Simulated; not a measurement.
# BaMn2P2 (I4/mmm): a series of runs

The runs below take BaMn2P2 through relaxation of cell and atoms, single point, with BLYP, PBE, RPBE+D3(BJ).

Program: an electronic-structure code. These are calculated values, not measurements. Logs are shortened: lines on timing, memory, paths and dates and some standing lists are left out, and cuts for length are marked.

### 1 Starting point

The structure is tetragonal, space group I4/mmm (No. 139). The conventional cell has a = 4.037 Å, b = 4.037 Å, c = 13.061 Å, α = 90.00°, β = 90.00°, γ = 90.00°. Ba (site symmetry 4/mmm) has 8 P at 3.41 Å and 8 Mn at 3.84 Å as nearest neighbours. Around Mn (site symmetry -4m2) lie 4 P at 2.46 Å. P (site symmetry 4mm) has 4 Mn at 2.46 Å as nearest neighbours.

### 2 Relaxation of cell and atoms, BLYP, collinear spin, ferromagnetic start

Input file input.yaml:

```yaml
crystal:
  lattice:
    - [-2.0185, 2.0185, 6.5305]
    - [2.0185, -2.0185, 6.5305]
    - [2.0185, 2.0185, -6.5305]
  atoms:
    - { symbol: Ba, position: [0.0, 0.0, 0.0] }
    - { symbol: Mn, position: [0.25, 0.75, 0.5], spin: 4.0 }
    - { symbol: Mn, position: [0.75, 0.25, 0.5], spin: 4.0 }
    - { symbol: P, position: [0.643, 0.643, 0.0] }
    - { symbol: P, position: [0.357, 0.357, 0.0] }
hamiltonian:
  xc: blyp
  pseudopotentials: { kind: paw }
magnetization:
  spin_polarized: true
kpoints:
  mp_grid: { grid: [9, 9, 9] }
scf:
  occupations: { method: fermi_dirac, width: 0.05 }
output:
  forces: true
  stress: true
relax:
  f_tol: 0.01
  max_steps: 40
  cell: { stress_tol: 0.05 }
```

Potentials or basis: built-in PAW.

Launch:

```
> dft run input.yaml --threads 2 --pin off --max-ram 5632MiB --backend cpu --events-out ev --progress --plain --runs-dir out
```

What it wrote:

```text
Warning: RAYON_NUM_THREADS=2 ignored (pool sized by the plan → 2); use --threads N
basis.fft_grid_basis auto: the FFT boxes are laid along the combinations [[1, 0, 1], [0, 1, 1], [0, 0, 1]] of the cell's own vectors, 4.037, 4.037 and 7.127 Å long. The dense box has 27×27×48 points. Along the cell's own vectors, as sized, it would have 48×48×48, 3.16 times as many. Of the 16 symmetry operations that the crystal satisfies within crystal.symmetry.tolerance (time reversal apart; of a slab, those that keep its plane) the dense box along the cell's own vectors carries 16, and the one as laid loses 12 of those. basis.fft_grid_basis: typed keeps the cell's own vectors: state it where this run's energies or levels are differenced outside the engine with another run's, or held beside a run that keeps those vectors.
Engine: dft, x86_64-unknown-linux-gnu
Pseudopotentials: kind: paw
Pseudopotential: Ba, paw, valence charge 10, recommended cutoff 420 eV (normal), Ba.paw
Pseudopotential: Mn, paw, valence charge 15, recommended cutoff 420 eV (normal), Mn.paw
Pseudopotential: P, paw, valence charge 5, recommended cutoff 420 eV (normal), P.paw
Functional definition: BLYP
  parameter beta = 0.0042
  parameter a = 0.04918
  parameter b = 0.132
  parameter c = 0.2533
  parameter d = 0.349
  exchange = b88_x(beta = beta)
  correlation = lyp_c(a = a, b = b, c = c, d = d)
Crystal: 5 atoms, lattice volume = 106.430 Å³
Basis set: ecut = 420 eV, 2073 PW (Γ), FFT grids on a1+a3, a2+a3, a3, exchange–correlation on 54×54×96 points (8 copies of the dense FFT grid, shifted against one another)
Bands: 35, of which v1, the nominal top of the filled ones, is band 25 counted from 1 (24 counted from 0)
Symmetry: 16 space group operations
Space group: I4/mmm (ITA 139), of the structure as read, at distance tolerance 4.7e-5 Å
Magnetic group: BNS 139.531 (UNI 1191), of the structure as read, at distance tolerance 4.7e-5 Å
k-points: 75 of 729
Non-local potential: Ba, projectors of the file, l = 0: 3, l = 1: 2, l = 2: 2, l = 3: 2
Non-local potential: Mn, projectors of the file, l = 0: 3, l = 1: 2, l = 2: 3, l = 3: 1
Non-local potential: P, projectors of the file, l = 0: 2, l = 1: 2, l = 2: 2
PAW form: soft (Blöchl's): semilocal exchange-correlation on the pseudo side does not see the compensation charge
PAW frozen core: Ba, regenerated for the run's functional, and the local potential with it (the file was generated under x = pbe(κ = 0.804, μ = 0.2195149727645171), c = pbe(β = 0.06672455060314922))
PAW frozen core: Mn, regenerated for the run's functional, and the local potential with it (the file was generated under x = pbe(κ = 0.804, μ = 0.2195149727645171), c = pbe(β = 0.06672455060314922))
PAW frozen core: P, regenerated for the run's functional, and the local potential with it (the file was generated under x = pbe(κ = 0.804, μ = 0.2195149727645171), c = pbe(β = 0.06672455060314922))
PAW one-centre angular grid: Ba, 194 points (default); XC on 64 Gauss nodes
PAW one-centre angular grid: Mn, 590 points (default); XC on 64 Gauss nodes
PAW one-centre angular grid: P, 110 points (default); XC on 64 Gauss nodes
Initial density: superposition of atomic densities (chi_scale 0.1, normalization cell, long waves kept (reshape's long-wave potential 0.04 eV rms))
[... 118 lines left out ...]
SCF iter   7: F=—  HF=-15303.758158 eV  |F-HF|=—  |Δ(HF+E_count)|=  6.55e-11  Δρ=2.30e-7 (↑8.53e-8 ↓2.30e-7)  dr2=4.44e-11  dr2_m=1.83e-11  M=2.930 μB ∫|m|=3.589 μB  β_m=0.97  ethr=4.69e-12  ⟨swp⟩=2.1  Hψ=8081  notcnv=0
SCF iter   8: F=—  HF=-15303.758158 eV  |F-HF|=—  |Δ(HF+E_count)|=  1.44e-10  Δρ=8.70e-8 (↑4.25e-8 ↓8.70e-8)  dr2=6.78e-12  dr2_m=3.38e-12  M=2.930 μB ∫|m|=3.589 μB  β_m=0.98  ethr=1.00e-12  ⟨swp⟩=2.0  Hψ=7088  notcnv=0
SCF iter   9: F=-15303.758158 eV  HF=-15303.758158 eV  |F-HF|=0.00e0  |Δ(HF+E_count)|=  2.18e-11  Δρ=1.29e-8 (↑1.29e-8 ↓1.01e-8)  dr2=5.66e-13  dr2_m=1.08e-14  M=2.930 μB ∫|m|=3.589 μB  ethr=1.00e-12  ⟨swp⟩=3.1  Hψ=18596  notcnv=0
SCF 7 converged in 9 iterations: F = -15303.758158 eV  dr2 = 5.66e-13
relax step   7: F+E_penalty+E_count = -15303.75815819 eV  Δ(F+E_penalty+E_count) = +6.867e-4 eV  max|allowed force component| = 2.060e-3 eV/Å  Δτ_max = 0.0000 Å  P = -0.018 GPa  Ω = 98.468 Å³  stress off target by 2.71e-2 GPa  SCF on the basis re-selected at this cell (its energy is not comparable with the rows above)  (9 SCF iters)
basis re-selected at this cell: Δ(F+E_penalty+E_count) = +6.867e-4 eV, ΔP = -0.008 GPa vs the last step (what re-selecting the basis moved, of the pressure what is left beyond the Pulay correction that the steps carried, after the strain that the cell walked since its last selection, with what the two solves' SCF thresholds leave and, on support functions, any second-order correction that the steps lacked; it is no measure of the basis error at this ecutwfc). This SCF's stress stands 2.71e-2 GPa from its target on what of the cell is left free (relax.cell.stress_tol is 5.00e-2 GPa) and its largest allowed force component is 2.06e-3 eV/Å (relax.f_tol is 1.00e-2 eV/Å): within both
SCF converged after 9 iterations
Magnetization: 2.9305 μB (26.4652 up, 23.5348 down)
Absolute magnetization: 3.5900 μB (∫|ρ↑−ρ↓|, with the PAW one-centre terms)
Spin contamination: 0.1305 ħ² per cell (⟨S²⟩ above its minimum at these occupations)
Per-site moments (μB) at R_I (Å): [(-0.038914991399537066, 1.40511741720384), (1.5018328072015161, 0.9522248913521464), (1.5018328072015166, 0.9522248913521464), (-0.07126191951715939, 0.9522248913521472), (-0.07126191951715899, 0.9522248913521464)]
Free energy (F): -15303.758158 eV
Harris-Foulkes:  -15303.758158 eV  (|F-HF|=0.00e0)
Internal energy: -15303.731781 eV  (E = F + TS)
E sigma→0 (E₀):  -15303.744970 eV
Entropy (-TS):   -0.026377 eV (-5.275 meV/atom)
Fermi energy:    11.821721 eV
--- Per-component energies (eV) ---
  E_band       = -533.876406
  E_kinetic    = 929.972187
  E_local      = -6690.115970  (includes V_loc(G=0)·N_el)
  E_nonlocal   = 606.527243
  E_hartree    = 2904.622148
  E_xc         = -513.718605
  E_vxc        = -540.866203  (∫ρ·V_xc dr)
  E_paw        = -9016.122786  (= ΣΔE_a)
  E_vpaw       = -648.637894  (= ΣTr[D̂ρ^β])
  E_aug_tail   = -0.000015  (compensation charges beyond the density's cutoff)
  E_ewald      = -3525.033983
  E_core_change = 0.138000  (= ΣΔE_core)
  E_smearing   = -0.026377  (= −TS)
  E_closure    = -0.000000  (closes the sum)
  Σ components = -15303.758158   (vs F -15303.758158, Δ=0.00e0)
--- Forces (eV/Å), atoms counted from 1 ---
  atom   1  Ba     0.00000000     0.00000000     0.00000000
  atom   2  Mn     0.00000000    -0.00000000     0.00000000
  atom   3  Mn     0.00000000    -0.00000000     0.00000000
  atom   4  P     -0.00000000     0.00000000     0.00205953
  atom   5  P     -0.00000000     0.00000000    -0.00205953
  max |Σ_I F_I| component: 2.60e-18 eV/Å
--- Stress (GPa, compression-positive) ---
       -0.013522       0.000000       0.000000
        0.000000      -0.013522      -0.000000
        0.000000       0.000000      -0.027090
  P = ⅓ Tr σ = -0.0180 GPa (-0.180 kbar)
--- Relaxed structure (6 steps of the walk, 6 accepted, 1 SCFs on fresh bases) ---
  F+E_penalty+E_count = -15303.75815819 eV   max|allowed force component| = 2.060e-3 eV/Å   (the final SCF, on the basis selected at the relaxed cell)
  cell:  # Å, volume = 98.4676 Å³
    - [-1.9344203799202426, 1.9344203799202426, 6.578570098817715]
    - [1.9344203799202426, -1.9344203799202426, 6.578570098817715]
    - [1.9344203799202426, 1.9344203799202426, -6.578570098817715]
  atoms:
    - { symbol: Ba, position: [-5.3126819569001416e-20, -5.312681956900155e-20, -8.408351565475608e-34] }
    - { symbol: Mn, position: [0.2499999999999999, 0.75, 0.49999999999999994] }
    - { symbol: Mn, position: [0.75, 0.2499999999999999, 0.49999999999999994] }
    - { symbol: P, position: [0.654257461358542, 0.654257461358542, -4.039606592276115e-34] }
    - { symbol: P, position: [0.34574253864145765, 0.34574253864145765, -4.941009967687317e-35] }
```

It took 4.5 min on 2 threads of Intel Xeon at 2.50GHz (Skylake/Cascade Lake), shared host; peak memory 0.74 GiB.

What came out:

- Free energy: -15303.7582 eV
- Relaxed volume: 19.69 Å³/atom
- Relaxed cell: a = 7.125 Å, b = 7.125 Å, c = 7.125 Å, α = 148.49°, β = 148.49°, γ = 45.16°
- Space group after relaxing (to 0.05 Å): I4/mmm (No. 139)
- Energy gained by relaxing: 96.9 meV/atom
- Ionic steps: 7
- Pressure after relaxing: 0.0 GPa
- Net moment: 2.93 μB per cell
- Absolute moment: 3.59 μB per cell
- Site moments: Ba -0.04; Mn +1.50; P -0.07 μB

Forces on the atoms (eV/Å):
```
Ba   0.000  0.000  0.000
Mn   0.000  0.000  0.000
Mn   0.000  0.000  0.000
P    0.000  0.000  0.002
P    0.000  0.000 -0.002
```

Step by step:
| step | energy change (eV) | largest force (eV/Å) | volume (Å³) |
| --- | --- | --- | --- |
| 1 | 0.0000 | 1.3701 | 106.43 |
| 2 | -0.3891 | 0.7410 | 102.08 |
| 3 | -0.4578 | 0.3458 | 96.78 |
| 4 | -0.4848 | 0.0311 | 98.27 |
| 5 | -0.4850 | 0.0022 | 98.56 |
| 6 | -0.4850 | 0.0019 | 98.47 |
| 7 | -0.4843 | 0.0021 | 98.47 |

Final structure:
```cif
data_structure
_symmetry_space_group_name_H-M 'P 1'
_symmetry_Int_Tables_number 1
_cell_length_a 7.1247
_cell_length_b 7.1247
_cell_length_c 7.1247
_cell_angle_alpha 148.492
_cell_angle_beta 148.492
_cell_angle_gamma 45.160
_cell_volume 98.47
loop_
_atom_site_label
_atom_site_type_symbol
_atom_site_fract_x
_atom_site_fract_y
_atom_site_fract_z
_atom_site_occupancy
Ba1 Ba 0.00000 0.00000 0.00000 1
Mn1 Mn 0.25000 0.75000 0.50000 1
Mn2 Mn 0.75000 0.25000 0.50000 1
P1 P 0.65426 0.65426 0.00000 1
P2 P 0.34574 0.34574 0.00000 1
```

Caveat: the plane-wave basis is chosen anew once the cell has moved, so the energies of steps on either side of that aren't comparable; only a ferromagnetic start was run, and an antiferromagnetic order may lie lower in energy; the PAW data sets come from PBE, with cores solved anew for the run's functional, which leaves a small shift of forces and pressure.

### 3 Single point, PBE, collinear spin, ferromagnetic start

Edit input.yaml of step 2 so:

```diff
@@ -12,3 +12,3 @@
 hamiltonian:
-  xc: blyp
+  xc: pbe
   pseudopotentials: { kind: paw }
@@ -19,3 +19,3 @@
 scf:
-  occupations: { method: fermi_dirac, width: 0.05 }
+  occupations: { method: gaussian, width: 0.012 }
 output:
@@ -23,5 +23,2 @@
   stress: true
-relax:
-  f_tol: 0.01
-  max_steps: 40
-  cell: { stress_tol: 0.05 }
+  eigenvalues: true
```

Potentials or basis: built-in PAW.

Launch:

```
> dft run input.yaml --threads 2 --pin off --max-ram 5632MiB --backend cpu --events-out ev --progress --plain --runs-dir out
```

What it wrote:

```text
Warning: RAYON_NUM_THREADS=2 ignored (pool sized by the plan → 2); use --threads N
basis.fft_grid_basis auto: the FFT boxes are laid along the combinations [[1, 0, 1], [0, 1, 1], [0, 0, 1]] of the cell's own vectors, 4.037, 4.037 and 7.127 Å long. The dense box has 27×27×48 points. Along the cell's own vectors, as sized, it would have 48×48×48, 3.16 times as many. Of the 16 symmetry operations that the crystal satisfies within crystal.symmetry.tolerance (time reversal apart; of a slab, those that keep its plane) the dense box along the cell's own vectors carries 16, and the one as laid loses 12 of those. basis.fft_grid_basis: typed keeps the cell's own vectors: state it where this run's energies or levels are differenced outside the engine with another run's, or held beside a run that keeps those vectors.
[... 5 set-up lines as earlier in the session ...]
Functional definition: PBE
  parameter kappa = 0.804
  parameter beta = 0.06672455060314922
  exchange = pbe_x(kappa = kappa, mu = beta*pi^2/3)
  correlation = pbe_c(beta = beta)
Crystal: 5 atoms, lattice volume = 106.430 Å³
Basis set: ecut = 420 eV, 2073 PW (Γ), FFT grids on a1+a3, a2+a3, a3, exchange–correlation on 54×54×96 points (8 copies of the dense FFT grid, shifted against one another)
Bands: 35, of which v1, the nominal top of the filled ones, is band 25 counted from 1 (24 counted from 0)
[... 2 set-up lines as earlier in the session ...]
Magnetic group: BNS 139.531 (UNI 1191), of the structure as read, at distance tolerance 4.7e-5 Å
k-points: 75 of 729
[... 8 set-up lines as earlier in the session ...]
Starting moments: Σ|m| = 8 μB on 2 of 5 sites
Initial wavefunctions: pseudopotential atomic-orbital guess
Functional: x = pbe(κ = 0.804, μ = 0.2195149727645171), c = pbe(β = 0.06672455060314922)
[... 30 lines left out ...]
Starting moments: Σ|m| = 8 μB on 2 of 5 sites; this step starts from the density that it was given
Initial wavefunctions: those read from a saved state, or passed on in memory by an earlier step or the calling program
iter 1 solved again at ethr=5.08e-12 eV; its pass at ethr=2.00e-6 eV (dr2=2.54e-9 eV) is discarded
SCF iter   1: F=—  HF=-15261.717247 eV  |F-HF|=—  |Δ(HF+E_count)|=         —  Δρ=7.40e-7 (↑7.40e-7 ↓5.63e-7)  dr2=2.54e-9  dr2_m=3.36e-11  M=4.382 μB ∫|m|=5.072 μB  ethr=5.08e-12  ⟨swp⟩=1.0  Hψ=28690  notcnv=0
preconditioner: auto → Kerker (q_TF=auto, 2.406 Å⁻¹)  [metal: Δε(μ)=0.006 eV  Ē_g=7.861 eV  σ=0.012 eV  W_gap=0.27  n_scr=32 (ndim 8)  ℏωp=20.4 eV  f_vac=0.000  D(μ)=4.79/eV (n_scr^D=32)]
spin=Collinear: Kerker preconditioning applied to the charge; magnetization (m = ρ↑ − ρ↓) channel mixes plain (no charge-response kernel on spin).
SCF iter   2: F=—  HF=-15261.938184 eV  |F-HF|=—  |Δ(HF+E_count)|=   2.21e-1  Δρ=4.20e-2 (↑4.20e-2 ↓8.81e-3)  dr2=2.97e0  dr2_m=3.12e-1  M=5.252 μB ∫|m|=5.965 μB  ethr=2.00e-6  ⟨swp⟩=2.0  Hψ=33802  notcnv=0
SCF iter   3: F=—  HF=-15261.704906 eV  |F-HF|=—  |Δ(HF+E_count)|=   2.33e-1  Δρ=7.93e-3 (↑7.93e-3 ↓2.51e-3)  dr2=9.01e-2  dr2_m=1.52e-2  M=5.345 μB ∫|m|=6.016 μB  ethr=2.00e-6  ⟨swp⟩=2.0  Hψ=20793  notcnv=0
an SCF towards Hund's moment on open shells that bore less, with the run's symmetry operations kept, reached no lower state that the run goes on to. This is no proof of a minimum
at 3 of the mixer's solves, the last at iteration 13, it left a direction of its history that read negative out of its fit and stepped the other way along it
WARN: an SCF from antiferromagnetic starting moments (0.00, -4.00, 4.00, 0.00, 0.00 Bohr magnetons, atom by atom) was not made, by what the run has read of turns of its moments that order reads lower: the deck asks for what bars it, or types moments that do (magnetization.spin_polarized, in the input reference, names some of the keys), or the run goes by scf.lower_state_search: light, the default, which as a rule tries one only behind a close that has lost an order of both signs, or on which an open d or half-filled 4f shell of a PAW file has lost a moment that was set nearer to Hund's than to what is left; or, under a Hubbard U, one that names an f shell that the input leaves bare beside given moments, or a larger moment for a shell of low spin that is given one. standard, with a start from the atoms, tries one behind each close (in a relaxation, ahead of its steps or at their end). To set out from that order, type those moments (crystal.atoms[].spin; where shells were raised to Hund's moment, beside crystal.symmetry.detect: false) under scf.lower_state_search: light. The bands of the close that named these starting moments, or of the one ahead of a search that led to it (under cold or Methfessel-Paxton smearing those of the Gaussian ahead of it) read a cost of -405.16 meV for the turn to them, carried on from a small turn (-405.16 by the pairs of d shells alone)
SCF converged after 23 iterations
Magnetization: 4.3820 μB (27.1910 up, 22.8090 down)
Absolute magnetization: 5.0731 μB (∫|ρ↑−ρ↓|, with the PAW one-centre terms)
Spin contamination: 0.2289 ħ² per cell (⟨S²⟩ above its minimum at these occupations)
Per-site moments (μB) at R_I (Å): [(-0.008000913861052754, 1.4071676597229963), (2.1873621513636636, 1.0127210174419088), (2.187362151363663, 1.0127210174419088), (-0.10389130209920537, 1.0127210174419088), (-0.10389130209920522, 1.0127210174419088)]
Free energy (F): -15261.717247 eV
Harris-Foulkes:  -15261.717247 eV  (|F-HF|=2.16e-9)
Internal energy: -15261.716902 eV  (E = F + TS)
E sigma→0 (E₀):  -15261.717074 eV
Entropy (-TS):   -0.000345 eV (-0.069 meV/atom)
Fermi energy:    10.261175 eV
--- Per-component energies (eV) ---
  E_band       = -609.154527
  E_kinetic    = 913.019716
  E_local      = -6454.664520  (includes V_loc(G=0)·N_el)
  E_nonlocal   = 609.352885
  E_hartree    = 2760.310674
  E_xc         = -516.384067
  E_vxc        = -545.512059  (∫ρ·V_xc dr)
  E_paw        = -8966.552340  (= ΣΔE_a)
  E_vpaw       = -651.976320  (= ΣTr[D̂ρ^β])
  E_aug_tail   = -0.000014  (compensation charges beyond the density's cutoff)
  E_ewald      = -3606.799236
  E_smearing   = -0.000345  (= −TS)
  E_closure    = 0.000000  (closes the sum)
  Σ components = -15261.717247   (vs F -15261.717247, Δ=0.00e0)
--- Forces (eV/Å), atoms counted from 1 ---
  atom   1  Ba     0.00000000    -0.00000000     0.00000000
  atom   2  Mn     0.00000000     0.00000000     0.00000000
  atom   3  Mn     0.00000000     0.00000000     0.00000000
  atom   4  P      0.00000000     0.00000000     1.40837627
  atom   5  P      0.00000000     0.00000000    -1.40837627
  max |Σ_I F_I| component: 2.22e-16 eV/Å
--- Stress (GPa, compression-positive) ---
      -12.309404       0.000000       0.000000
        0.000000     -12.309404       0.000000
        0.000000      -0.000000      -7.685907
  P = ⅓ Tr σ = -10.7682 GPa (-107.682 kbar)
--- Band table (eV; the first three rows and the last of 150) ---
  k-point 0 ↑: bands = ["-70.1488", "-70.1322", "-38.9525", "-38.9338", "-38.8976", "-38.8976", "-38.8137", "-38.8137", "-17.6678", "-3.0705", "-2.6828", "-2.6828", "-1.0400", "0.5268", "5.2204", "6.4245", "6.6084", "6.6084", "7.5311", "7.5311", "7.6111", "8.5674", "8.6554", "9.1041", "9.4795", "9.4795", "10.3234", "10.7533", "11.6701", "11.7645", "11.7645", "12.7513", "13.9039", "14.1586", "14.4641"]
  k-point 1 ↑: bands = ["-70.1479", "-70.1332", "-38.9514", "-38.9349", "-38.8989", "-38.8869", "-38.8248", "-38.8128", "-17.6557", "-3.0188", "-2.8315", "-2.7537", "-0.8104", "0.4726", "5.4459", "6.3795", "6.5180", "6.6781", "7.1481", "7.5569", "7.7050", "8.6067", "8.6431", "8.9944", "9.2487", "9.2752", "10.3802", "10.5874", "11.0876", "11.6158", "12.2149", "13.3524", "14.0976", "14.2567", "14.7836"]
  k-point 2 ↑: bands = ["-70.1454", "-70.1357", "-38.9485", "-38.9376", "-38.9021", "-38.8597", "-38.8530", "-38.8103", "-17.6256", "-3.0731", "-2.9270", "-2.8970", "-0.3529", "0.3806", "5.5857", "6.3034", "6.3464", "6.8169", "6.8678", "7.4662", "7.9029", "8.5206", "8.5558", "8.7680", "8.8026", "8.9642", "10.2537", "10.4017", "10.6712", "11.2501", "13.2360", "13.2900", "13.9445", "14.5815", "14.6198"]
  k-point 74 ↓: bands = ["-67.7077", "-67.6905", "-36.5938", "-36.5936", "-36.5053", "-36.5050", "-36.3889", "-36.3686", "-17.6664", "-3.1825", "-2.7970", "-2.6711", "-0.4075", "-0.0585", "6.3627", "6.6264", "7.3972", "7.4244", "7.7688", "7.9417", "8.7790", "9.7398", "10.0766", "11.0192", "11.3946", "11.5534", "11.7056", "11.8554", "12.0824", "12.5303", "12.7748", "14.3410", "14.4240", "14.4552", "14.6084"]
```

It took 2.7 min on 2 threads of Intel Xeon at 2.50GHz (Skylake/Cascade Lake), shared host; peak memory 1.4 GiB.

What came out:

- Free energy: -15261.7172 eV
- Pressure: -10.8 GPa
- Largest force: 1.408 eV/Å
- Band gap on the k mesh: none (metal or under the smearing width)
- Net moment: 4.38 μB per cell
- Absolute moment: 5.07 μB per cell
- Site moments: Ba -0.01; Mn +2.19; P -0.10 μB

Forces on the atoms (eV/Å):
```
Ba   0.000  0.000  0.000
Mn   0.000  0.000  0.000
Mn   0.000  0.000  0.000
P    0.000  0.000  1.408
P    0.000  0.000 -1.408
```

Stress tensor (GPa, compression positive):
```
-12.31   0.00   0.00
  0.00 -12.31   0.00
  0.00   0.00  -7.69
```

Caveat: the magnetic or orbital state may not be the lowest; only a ferromagnetic start was run, and an antiferromagnetic order may lie lower in energy; forces of over 1 eV/Å show positions far from the minimum, so gaps and moduli don't describe the material at rest.

(Part 1 of 2 ends here.)
